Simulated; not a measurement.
The system is CuO.

```xyz
2
Lattice="0.0000 2.1166 2.1166 2.1166 0.0000 2.1166 2.1166 2.1166 0.0000" Properties=species:S:1:pos:R:3 pbc="T T T"
Cu    1.9814    1.9843    0.1219
O     2.2518    2.2488    1.9946
```

The cell comes from a database or a generator and needn't be the stable form of this composition.

Base run:

- Program: an electronic-structure code
- Functional: PBEsol
- Potentials or basis: built-in PAW
- Cutoff: 420 eV (not typed: the program's choice for these potentials)
- k mesh: 11 × 11 × 11
- Occupations: fermi-dirac, width 0.05 eV
- Spin: no spin polarisation

Its results: band gap on the k mesh none (metal or under the smearing width); pressure 9.1 GPa; largest force 0.778 eV/Å.

**Question.** After a change of settings the same cell gave: band gap on the k mesh none (metal or under the smearing width); pressure 26.0 GPa; largest force 0.999 eV/Å. Which change was it?
A. functional from PBEsol to PBE
B. functional from PBEsol to BLYP
C. functional from PBEsol to PBE; cutoff from 420 eV (not typed: the program's choice for these potentials) to 500 eV
D. functional from PBEsol to LDA; hubbard terms from none to Cu d U = 4.5 eV; hubbard projectors from none to ortho-atomic (the default)

**Answer.** B.

BLYP binds less tightly than PBEsol, so the same cell stands under more pressure.

Caveats: an odd number of electrons without spin polarisation forces a metal; a magnetic or distorted state may lie lower; the run has no spin polarisation; semilocal functionals often make such compounds metallic where correlation or magnetic order opens a gap, which also shifts bond lengths; the PAW data sets come from PBE, with cores solved anew for the run's functional, which leaves a small shift of forces and pressure; so large a pressure means that the cell lies far from this level's equilibrium, or that cutoff or potentials fall short (some runs).

Time and hardware: 7 timed runs behind this (inputs of 2 atoms) took 2 to 74 s of wall time each (median 19 s), on 2 threads of Arm Neoverse V1. Of these: PBE single point (2 runs), 2 to 18 s each; BLYP band structure, 19 s; PBEsol band structure, 19 s; LDA+U band structure, 23 s; PBE band structure, 74 s. Launch command: `dft run input.yaml --threads 2 --pin off --max-ram 5632MiB --backend cpu --events-out ev --progress --plain --runs-dir out`. This isn't a like-for-like benchmark. The hosts were shared, and the program was a development build.
